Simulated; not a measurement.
TlBiSe2:

```xyz
4
Lattice="2.1412 1.2362 7.5850 -2.1412 1.2362 7.5850 0.0000 -2.4724 7.5850" Properties=species:S:1:pos:R:3 pbc="T T T"
Bi    0.0000    0.0000    0.0000
Tl    0.0000    0.0000   11.3775
Se    0.0000    0.0000    5.9435
Se    0.0000    0.0000   16.8114
```

The cell comes from a database or a generator and needn't be the stable form of this composition.

Base run:

```yaml
Program: an electronic-structure code
Functional: HSE06
Potentials_or_basis: built-in PAW
Cutoff: "420 eV (not typed: the program's choice for these potentials)"
k_mesh: 6 × 6 × 6
Occupations: fermi-dirac, width 0.05 eV
Spin: no spin polarisation
```

Its results: band gap on the k mesh 0.57 eV, direct; pressure -0.2 GPa; largest force 0.089 eV/Å.

Q: The run is repeated on the same cell with these changes: functional from HSE06 to PBE0. What comes out?

A: Band gap on the k mesh 1.08 eV, direct; pressure -0.2 GPa; largest force 0.105 eV/Å.

Caveats: spin-orbit coupling is left out, which as a rule narrows the gap of such compounds by several tenths of an eV; the PAW data sets come from PBE, with cores solved anew for the run's functional, which leaves a small shift of forces and pressure; the thresholds are loose for stress.

Wall-clock times with 4 atoms in the input: PBE0 single point, 76 s; HSE06 band structure, 5.8 min. They ran on one NVIDIA H100 GPU, with 2 threads of AMD EPYC 7R13 (Zen 3). This isn't a like-for-like benchmark. The hosts were shared, and the program was a development build.
